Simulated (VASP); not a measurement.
# CrCuO2 (R-3m) in VASP: further runs

The runs below take CrCuO2 through single point, with PBE.

Program: VASP 6.6.1. These are calculated values, not measurements. Logs are shortened: lines on timing, memory, paths and dates and some standing lists are left out, and cuts for length are marked.

## Step 1: Starting point

Symmetry: R-3m, No. 166, trigonal system. Conventional cell: a = 2.973 Å, b = 2.973 Å, c = 17.100 Å, α = 90.00°, β = 90.00°, γ = 120.00°. Around Cu (site symmetry -3m) lie 2 O at 1.85 Å. Cr (site symmetry -3m) is surrounded by 6 O at 1.99 Å. O (site symmetry 3m) has 1 Cu at 1.85 Å and 3 Cr at 1.99 Å as nearest neighbours.

## Step 2: Single point, PBE, collinear spin, ferromagnetic start

File INCAR:

```
ALGO = Normal
EDIFF = 1E-6
ENCUT = 520
GGA = PE
ISIF = 2
ISMEAR = 0
ISPIN = 2
LASPH = True
LCHARG = False
LMAXMIX = 4
LORBIT = 11
LREAL = False
LWAVE = False
MAGMOM = 0.6 3 0 0
NBANDS = 32
NELM = 120
PREC = Accurate
SIGMA = 0.1
```

File KPOINTS:

```
k-points
0
Gamma
  10 10 10
```

File POSCAR:

```
CrCuO2
1.0
    1.4867000000      0.8583466452      5.7000000000
   -1.4867000000      0.8583466452      5.7000000000
    0.0000000000     -1.7166932904      5.7000000000
Cu Cr O
1 1 2
Direct
    0.0000000000      0.0000000000      0.0000000000
    0.5000000000      0.5000000000      0.5000000000
    0.8920800000      0.8920800000      0.8920800000
    0.1079200000      0.1079200000      0.1079200000
```

Potentials or basis: VASP PAW PBE potentials, release 64 (Cu_pv, Cr_pv, O).

Started as:

```sh
cat potpaw_PBE.64/Cu_pv/POTCAR potpaw_PBE.64/Cr_pv/POTCAR potpaw_PBE.64/O/POTCAR > POTCAR
mpirun -np 1 vasp_std > vasp.out
```

OUTCAR:

```text
EDIFF = 1E-6
   ENCUT = 520
   GGA = PE
   ISIF = 2
   ISMEAR = 0
   ISPIN = 2
   LASPH = True
   LORBIT = 11
   LREAL = False
   NELM = 120
   PREC = Accurate

 ion  position               nearest neighbor table
   1  0.000  0.000  0.000-   3 1.85   4 1.85
   2  0.500  0.500  0.500-   4 1.99   3 1.99   4 1.99   4 1.99   3 1.99   3 1.99
   3  0.892  0.892  0.892-   1 1.85   2 1.99   2 1.99   2 1.99
   4  0.108  0.108  0.108-   1 1.85   2 1.99   2 1.99   2 1.99

  LATTYP: Found a trigonal (rhomboedric) cell.
 ALAT       =     5.9529014651
 COS(alpha) =     0.8752561078

  Lattice vectors:

 A1 = (   1.4867000000,   0.8583466452,   5.7000000000)
 A2 = (  -1.4867000000,   0.8583466452,   5.7000000000)
 A3 = (   0.0000000000,  -1.7166932904,   5.7000000000)

Analysis of symmetry for initial positions (statically):
=====================================================================
 Subroutine PRICEL returns:
 Original cell was already a primitive cell.

 Routine SETGRP: Setting up the symmetry group for a
 trigonal (rhombohedral) supercell.

 Subroutine GETGRP returns: Found 12 space group operations
 (whereof 12 operations were pure point group operations)
 out of a pool of 12 trial point group operations.

The static configuration has the point symmetry D_3d.

Analysis of symmetry for dynamics (positions and initial velocities):
=====================================================================
 Subroutine PRICEL returns:
 Original cell was already a primitive cell.

 Routine SETGRP: Setting up the symmetry group for a
 trigonal (rhombohedral) supercell.

 Subroutine GETGRP returns: Found 12 space group operations
 (whereof 12 operations were pure point group operations)
 out of a pool of 12 trial point group operations.

The dynamic configuration has the point symmetry D_3d.

Analysis of structural, dynamic, and magnetic symmetry:
=====================================================================
 Subroutine PRICEL returns:
 Original cell was already a primitive cell.

 Routine SETGRP: Setting up the symmetry group for a
 trigonal (rhombohedral) supercell.

 Subroutine GETGRP returns: Found 12 space group operations
 (whereof 12 operations were pure point group operations)
 out of a pool of 12 trial point group operations.

The overall configuration has the point symmetry D_3d.

 Subroutine INISYM returns: Found 12 space group operations
[... 126 lines left out ...]
   GGA     = PE    functional components
   LHFCALC =     F    Hartree Fock is set to
   AEXX    =    0.0000 exact exchange contribution
   IVDW    =     0    specifies the selected vdW correction
   LEPSILON=     F    determine dielectric tensor
   LRPA    =     F    only Hartree local field effects (RPA)
 spin polarized calculation
 Gauss-broadening in eV      SIGMA  =   0.10
  energy-cutoff  :      520.00
  volume of cell :       43.64
 maximum number of plane-waves:      1215
 NGX is ok and might be reduce to    48
   NGX = 23   NGY = 23   NGZ = 23

 number of electron      40.9999999 magnetization       2.9999808

 Free energy of the ion-electron system (eV)
  ---------------------------------------------------
  ext. energy  EPLUGINS =         0.00000000
  ---------------------------------------------------
  free energy    TOTEN  =       -28.90921403 eV

  energy without entropy =      -28.90921403  energy(sigma->0) =      -28.90921403

 E-fermi :   6.2903     XC(G=0): -11.7095

 val. band max:        5.8845700971   @ k =  -0.2000   0.5000   0.2000
 cond. band min:       6.9866526436   @ k =   0.4000   0.4000   0.1000
 fundamental gap:      1.1020825465
 Fermi energy:         6.2902713385

 spin component 1

 k-point     1 :       0.0000    0.0000    0.0000
  band No.  band energies     occupation
      1     -63.7350      1.00000
      2     -63.4925      1.00000
      3     -63.4925      1.00000
      4     -38.4808      1.00000
      5     -38.4172      1.00000
      6     -38.4172      1.00000
[... 829 lines left out ...]
     31      18.5604      0.00000
     32      20.4816      0.00000

 [... further k-points ...]

 spin component 2

 k-point     1 :       0.0000    0.0000    0.0000
  band No.  band energies     occupation
      1     -63.7216      1.00000
      2     -63.4866      1.00000
      3     -63.4866      1.00000
      4     -35.5282      1.00000
      5     -35.5282      1.00000
      6     -35.5256      1.00000
[... 829 lines left out ...]
     31      19.3894      0.00000
     32      21.2405      0.00000

 [... further k-points ...]

------------------------ aborting loop because EDIFF is reached ----------------------------------------

  FORCE on cell =-STRESS in cart. coord.  units (eV):
  Direction    XX          YY          ZZ          XY          YZ          ZX
  --------------------------------------------------------------------------------------
  -------------------------------------------------------------------------------------
  Total        1.1143152      1.1143152      1.0287691      0.0000000      0.0000000      0.0000000
  in kB       40.9078315     40.9078315     37.7673332      0.0000000      0.0000000      0.0000000
  external PRESSURE =      39.8609988 kB  Pullay stress =       0.0000000 kB

 VOLUME and BASIS-vectors are now :
 -----------------------------------------------------------------------------
  energy-cutoff  :      520.00
  volume of cell :       43.64
      direct lattice vectors                 reciprocal lattice vectors
     1.486700000  0.858346645  5.700000000     0.336315329  0.194171746  0.058479532
    -1.486700000  0.858346645  5.700000000    -0.336315329  0.194171746  0.058479532
     0.000000000 -1.716693290  5.700000000     0.000000000 -0.388343492  0.058479532

 POSITION                                       TOTAL-FORCE (eV/Angst)
 -----------------------------------------------------------------------------------
      0.00000      0.00000      0.00000        -0.000000      0.000000     -0.000000
      0.00000      0.00000      8.55000         0.000000      0.000000     -0.000000
      0.00000      0.00000     15.25457        -0.000000     -0.000000      0.001518
      0.00000      0.00000      1.84543        -0.000000      0.000000     -0.001518
 -----------------------------------------------------------------------------------
    total drift:                                0.000000      0.000000     -0.000000

  FREE ENERGIE OF THE ION-ELECTRON SYSTEM (eV)
  ---------------------------------------------------
  free  energy   TOTEN  =       -28.9092140286 eV

  energy  without entropy=      -28.9092140286  energy(sigma->0) =      -28.90921403

 total charge

# of ion       s       p       d       tot
------------------------------------------
    1        0.286   6.144   8.912  15.343
    2        0.296   6.347   4.103  10.745
    3        1.554   3.503   0.000   5.057
    4        1.554   3.503   0.000   5.057
--------------------------------------------------
tot          3.689  19.497  13.015  36.201

 magnetization (x)

# of ion       s       p       d       tot
------------------------------------------
    1        0.014   0.005   0.003   0.022
    2        0.029   0.027   2.771   2.827
    3       -0.001   0.000   0.000  -0.001
    4       -0.001   0.000   0.000  -0.001
--------------------------------------------------
tot          0.041   0.032   2.774   2.847
```

OSZICAR:

```text
N       E                     dE             d eps       ncg     rms          rms(c)
DAV:   1     0.478910771519E+03    0.47891E+03   -0.24378E+04 16104   0.157E+03
DAV:   2    -0.348258442866E+01   -0.48239E+03   -0.45513E+03 15576   0.479E+02
DAV:   3    -0.341923159787E+02   -0.30710E+02   -0.30240E+02 17888   0.136E+02
DAV:   4    -0.346562360657E+02   -0.46392E+00   -0.46250E+00 16592   0.173E+01
DAV:   5    -0.346650596657E+02   -0.88236E-02   -0.88125E-02 15992   0.248E+00    0.257E+01
DAV:   6    -0.307050911530E+02    0.39600E+01   -0.33657E+01 18112   0.705E+01    0.228E+01
DAV:   7    -0.288555238945E+02    0.18496E+01   -0.82402E+00 16376   0.543E+01    0.882E+00
DAV:   8    -0.289325596295E+02   -0.77036E-01   -0.12368E+00 17136   0.624E+00    0.498E+00
DAV:   9    -0.289065788581E+02    0.25981E-01   -0.46489E-02 19360   0.382E+00    0.153E+00
DAV:  10    -0.289093200706E+02   -0.27412E-02   -0.14545E-02 15232   0.809E-01    0.298E-01
DAV:  11    -0.289091048886E+02    0.21518E-03   -0.99287E-04 18728   0.448E-01    0.158E-01
DAV:  12    -0.289092020227E+02   -0.97134E-04   -0.49483E-04 19496   0.241E-01    0.102E-01
DAV:  13    -0.289092048274E+02   -0.28047E-05   -0.19758E-04 16216   0.194E-01    0.386E-02
DAV:  14    -0.289092115116E+02   -0.66843E-05   -0.18605E-05 16616   0.585E-02    0.203E-02
DAV:  15    -0.289092134485E+02   -0.19369E-05   -0.45155E-06 16336   0.221E-02    0.902E-03
DAV:  16    -0.289092140286E+02   -0.58008E-06   -0.14659E-06 12408   0.113E-02
   1 F= -.28909214E+02 E0= -.28909214E+02  d E =-.378502E-10  mag=     3.0000
```

Wall time 9 min (1 thread of Intel Xeon 6975P-C (Granite Rapids), shared host); peak memory 0.58 GiB.

What came out:

```
Free energy                                           : -28.9092 eV
Pressure                                              : 4.0 GPa
Band gap on the k mesh                                : 1.10 eV, indirect (least direct gap 1.27 eV)
Net moment                                            : 3.00 μB per cell
Site moments                                          : Cu +0.02; Cr +2.83; O -0.00 μB
Valence electrons inside the program's atomic spheres : Cu 15.34; Cr 10.74; O 5.06
```

Stress tensor (GPa, compression positive):
```
4.09 0.00 0.00
0.00 4.09 0.00
0.00 0.00 3.78
```

Caveat: only a ferromagnetic start was run, and an antiferromagnetic order may lie lower in energy. A k mesh can miss the band edges.

## Step 3: Single point, PBE, collinear spin, ferromagnetic start

File run.py:

```python
from ase.calculators.vasp import Vasp
from ase.dft.bandgap import bandgap
from ase.io import read

atoms = read('POSCAR')
atoms.set_initial_magnetic_moments([0.6, 3.0, 0.0, 0.0])
calc = Vasp(
    directory='calc',
    xc='pbe',
    pp='PBE',
    setups='materialsproject',
    prec='Accurate',
    encut=520,
    ediff=1e-07,
    ismear=0,
    sigma=0.1,
    lreal=False,
    lasph=True,
    nelm=150,
    algo='Normal',
    isif=2,
    lwave=False,
    lcharg=False,
    ispin=2,
    lorbit=11,
    lmaxmix=4,
    kpts=[10, 10, 10],
    gamma=True,
)
atoms.calc = calc

print('energy (eV):', atoms.get_potential_energy())
print('free energy (eV):', atoms.get_potential_energy(force_consistent=True))
print('forces (eV/A):')
print(atoms.get_forces())
print('stress (eV/A^3, Voigt):', atoms.get_stress())
print('Fermi level (eV):', calc.get_fermi_level())
print('moment (muB):', atoms.get_magnetic_moment())
print('site moments (muB):', atoms.get_magnetic_moments())
gap, top, bottom = bandgap(calc)
print('band gap (eV):', gap, 'from (spin, k, band)', top, 'to', bottom)
```

POSCAR is that of step 2.

Potentials or basis: VASP PAW PBE potentials, release 64 (Cu_pv, Cr_pv, O).

Started as:

```sh
python run.py
```

It took 6 min on 1 thread of Intel Xeon 6975P-C (Granite Rapids), shared host; peak memory 0.55 GiB.

It converged, with:

```yaml
Free_energy: -28.9092 eV
Pressure: 4.0 GPa
Band_gap_on_the_k_mesh: 1.10 eV, indirect (least direct gap 1.27 eV)
Net_moment: 3.00 μB per cell
Site_moments: Cu +0.02; Cr +2.83; O -0.00 μB
Valence_electrons_inside_the_program's_atomic_spheres: Cu 15.34; Cr 10.74; O 5.06
```

Stress tensor (GPa, compression positive):
```
4.06 0.00 0.00
0.00 4.06 0.00
0.00 0.00 3.74
```

Levels at points of the mesh, in eV from the valence-band top:
Spin up:
```tsv
k point	band 19	band 20	band 21	band 22	band 23	band 24	band 25	band 26
(0.00, 0.00, 0.00)	-1.91	-1.17	-1.17	-0.82	2.14	2.91	2.91	6.27
(0.50, 0.00, 0.00)	-1.37	-0.61	-0.56	-0.36	2.27	2.65	2.84	5.45
(0.50, 0.50, 0.00)	-1.41	-0.56	-0.53	-0.15	2.21	2.69	2.87	5.46
(0.50, 0.50, 0.50)	-1.25	-1.13	-1.13	-0.25	2.71	2.71	3.17	5.15
```
Spin down:
```csv
k point,band 15,band 16,band 17,band 18,band 19,band 20,band 21,band 22,band 23,band 24
"(0.00, 0.00, 0.00)",-2.84,-2.15,-2.15,-1.76,-1.76,1.38,1.85,1.85,3.16,4.20
"(0.50, 0.00, 0.00)",-2.83,-1.65,-1.52,-1.45,-0.58,1.11,2.71,2.79,3.26,3.90
"(0.50, 0.50, 0.00)",-2.85,-2.00,-1.69,-1.52,-0.79,1.70,2.77,2.80,2.81,3.63
"(0.50, 0.50, 0.50)",-3.49,-2.15,-2.15,-1.13,-1.13,1.84,1.84,2.67,3.23,4.03
```

Caveat: only a ferromagnetic start was run, and an antiferromagnetic order may lie lower in energy.

[end of part 1 of 2]
